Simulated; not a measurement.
**NaTiO2: the effect of functional**

Crystal: NaTiO2.

```
Ti Na O
1.0
     1.50659    0.86983    5.39905
    -1.50659    0.86983    5.39905
     0.00000   -1.73966    5.39905
Ti Na O
1 1 2
Direct
  0.50000 0.50000 0.50000
  0.00000 0.00000 0.00000
  0.23620 0.23620 0.23620
  0.76380 0.76380 0.76380
```

The cell comes from a database or a generator and needn't be the stable form of this composition.

Alike in all runs:

* Program: an electronic-structure code
* Task: band structure
* Potentials or basis: all-electron LAPW, scalar-relativistic
* Basis error allowed: 0.002 eV/atom
* k mesh: 10 × 10 × 10
* Occupations: fermi-dirac, width 0.05 eV
* Spin: no spin polarisation

Question: One run gave: pressure -3.9 GPa; largest force 0.03 eV/Å. Which functional did it use?
A. PBEsol
B. LDA
C. r2SCAN

Answer: A.

| functional | cutoff | pressure (GPa) | largest force (eV/Å) |
| --- | --- | --- | --- |
| PBEsol | 339 eV (chosen from the basis error) | -3.9 | 0.03 |
| LDA | 338 eV (chosen from the basis error) | -9.6 | 0.20 |
| r2SCAN | 339 eV (chosen from the basis error) | -2.4 | 0.05 |

Caveats: an odd number of electrons without spin polarisation forces a metal; a magnetic or distorted state may lie lower.

Wall times with 4 atoms in the input: LDA band structure, 24 s; PBEsol band structure, 25 s; r2SCAN band structure, 26 s. They ran on 2 threads of Arm Neoverse V2. This isn't a like-for-like benchmark. The hosts were shared with other jobs. The program was a development build.
